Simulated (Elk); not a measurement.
Hf: the change of interstitial charge with volume per atom

All results are calculated (Elk 11.2.3 patched). All-electron APW+lo DFT of a crystal at fixed atoms; charges and moments inside the muffin-tin spheres and between them, moments signed along the start.

Cell of the first row (space group Fm-3m, No. 225):
```
cell vectors (Å)
   0.0000     2.1747     2.1747
   2.1747     0.0000     2.1747
   2.1747     2.1747     0.0000
atoms (fractions of the cell vectors)
Hf  0.00000  0.00000  0.00000
```

Settings of every row: method all-electron APW+lo; functional PBE; relativity scalar; k mesh 13x13x13; filling fermi-dirac; smearing width 0.0272 eV; radius times cutoff 8; density cutoff 16 1/bohr; wave l max 10; potential l max 7; inner l max 3; radial mesh scale 2; empty states per atom 8; radial step 4; loop limit 120; point nuclei yes; added local orbitals none.

Atom:
```csv
element,start moment (sign of the seed field),sphere radius (Å)
Hf,0,1.4499
```

Limits: no spin-orbit coupling on heavy atoms.

```csv
row,volume per atom (Å³),interstitial charge (electrons)
1,20.569,1.5441
2,21.007,1.5902
3,21.226,1.6123
4,21.444,1.6338
5,21.663,1.6547
6,21.882,1.6751
7,22.101,1.6949
8,22.32,1.7141
9,22.539,?
10,22.757,1.7512
11,23.195,1.7867
```

Question: what interstitial charge should row 9 give?

Worked fit of interstitial charge. Take t = volume per atom − 22, in Å³. The shown rows have t = -1.431, -0.993, -0.774, -0.556, -0.337, -0.118, 0.101, 0.32, 0.757, 1.195. Least squares give interstitial charge = 1.68587 + 0.090874 × t − 0.005616 × t² electrons; a straight line predicts inner rows, each left out in turn, worse (root mean square 0.0026 against 0.00021 electrons). The rows lie off it by -0.0002, 0.0001, 0.0001, 0.0002, 0.0001, 0.0000, -0.0001, -0.0003, -0.0002, 0.0003. The withheld row has t = 0.539, so the fit gives 1.68587 + 0.090874 × (0.539) − 0.005616 × (0.539)² = 1.7332 electrons.

The calculation gave 1.7329 electrons. The fit lies 0.0003 electrons (0.12 % of the column's range) above it; its largest miss of a shown row is 0.0003 electrons.

Cost: 11 timed runs behind this took 20 to 42 s of wall time each (median 22 s), on one thread of various Arm Neoverse and Intel Xeon processors (where recorded). Launch command: `OMP_NUM_THREADS=1 elk`. Some hosts were shared with other jobs.
